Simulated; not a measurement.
Single points with r2SCAN, PAW, spin-restricted, at the geometries given.

Task: Which of them gave these results: gap on the mesh 2.33 eV, pressure -2.7 GPa, largest force 0.34 eV/Å, largest positive Bader charge +2.31 e?
A.
BaAg2S2 (500 eV, 7×7×4 mesh on the cell that ran, as a rule the primitive one, fermi-dirac 0.0613 eV)
```cif
data_structure
_symmetry_space_group_name_H-M 'P-3m1'
_symmetry_Int_Tables_number 164
_cell_length_a 4.4342
_cell_length_b 4.4342
_cell_length_c 7.2731
_cell_angle_alpha 90.000
_cell_angle_beta 90.000
_cell_angle_gamma 120.000
_cell_volume 123.85
loop_
_atom_site_label
_atom_site_type_symbol
_atom_site_symmetry_multiplicity
_atom_site_Wyckoff_symbol
_atom_site_fract_x
_atom_site_fract_y
_atom_site_fract_z
_atom_site_occupancy
Ba1 Ba 1 a 0.00000 0.00000 0.00000 1
Ag1 Ag 2 d 0.33333 0.66667 0.62250 1
S1 S 2 d 0.33333 0.66667 0.25290 1
```
B.
BaTiO3 (500 eV, 7×7×7 mesh on the cell that ran, as a rule the primitive one, fermi-dirac 0.0319 eV)
Space group P4mm (No. 99). a = 3.977 Å, b = 3.977 Å, c = 3.995 Å, α = 90.00°, β = 90.00°, γ = 90.00°
```csv
atom,site,symmetry,x,y,z
Ba,1a,4mm,0.0000,0.0000,0.0000
Ti,1b,4mm,0.5000,0.5000,0.4820
O,1b,4mm,0.5000,0.5000,0.0160
O,2c,2mm.,0.5000,0.0000,0.5150
```
C.
BaTiO3 (500 eV, 6×6×6 mesh on the cell that ran, as a rule the primitive one, tetrahedron)
Space group Amm2 (No. 38). a = 4.009 Å, b = 5.697 Å, c = 5.710 Å, α = 90.00°, β = 90.00°, γ = 90.00°
```
atom  site  symmetry       x       y       z
  Ba    2a       mm2  0.0000  0.0000  0.0000
  Ti    2b       mm2  0.5000  0.0000  0.4900
   O    2a       mm2  0.0000  0.0000  0.5100
   O    4e       m..  0.5000  0.2470  0.2630
```

Result: C. The others gave BaTiO3: gap 2.33 eV, 2.6 GPa; BaAg2S2: gap 1.35 eV, -1.4 GPa.

Origins: BaTiO3, a database entry at a rescaled volume; BaTiO3, a database entry at a rescaled volume; BaAg2S2, a database entry at a rescaled volume. Caveats for one or more cells: empty levels are not fully converged.

Run times: 3 timed runs behind this (inputs of 5 to 10 atoms) needed 52 s to 3 min of wall time each, on one thread (processor not recorded). The program was a development build.
